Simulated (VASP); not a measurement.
The system is ThAs.

```
CELL_PARAMETERS angstrom
0.00000 2.98600 2.98600
2.98600 0.00000 2.98600
2.98600 2.98600 0.00000
ATOMIC_POSITIONS crystal
Th 0.00000 0.00000 0.00000
As 0.50000 0.50000 0.50000
```

Base run:

- Program: VASP 6.6.1
- Functional: PBE
- Potentials or basis: VASP PAW PBE potentials, release 64 (Th, As)
- Cutoff: 520 eV
- k mesh: 11 × 11 × 11
- Occupations: fermi-dirac, width 0.08 eV
- Spin: no spin polarisation

Its results: band gap on the k mesh none (metal or under the smearing width); pressure 2.2 GPa.

Problem. The run is repeated on the same cell with these changes: functional from PBE to LDA; potentials or basis from VASP PAW PBE potentials, release 64 (Th, As) to VASP PAW LDA potentials, release 64 (Th, As). What comes out?

Solution. Band gap on the k mesh none (metal or under the smearing width); pressure -2.8 GPa.

Caveats: spin-orbit coupling is left out, which moves the levels of the heavy elements.

Wall times with 2 atoms in the input: PBE single point, 33 s; LDA single point, 44 s. They ran on one MPI rank of Intel Xeon 6975P-C (Granite Rapids). Launch command: `mpirun -np 1 vasp_std > vasp.out`. Each time covers all that its run computed. The hosts were shared, so the times are rough.
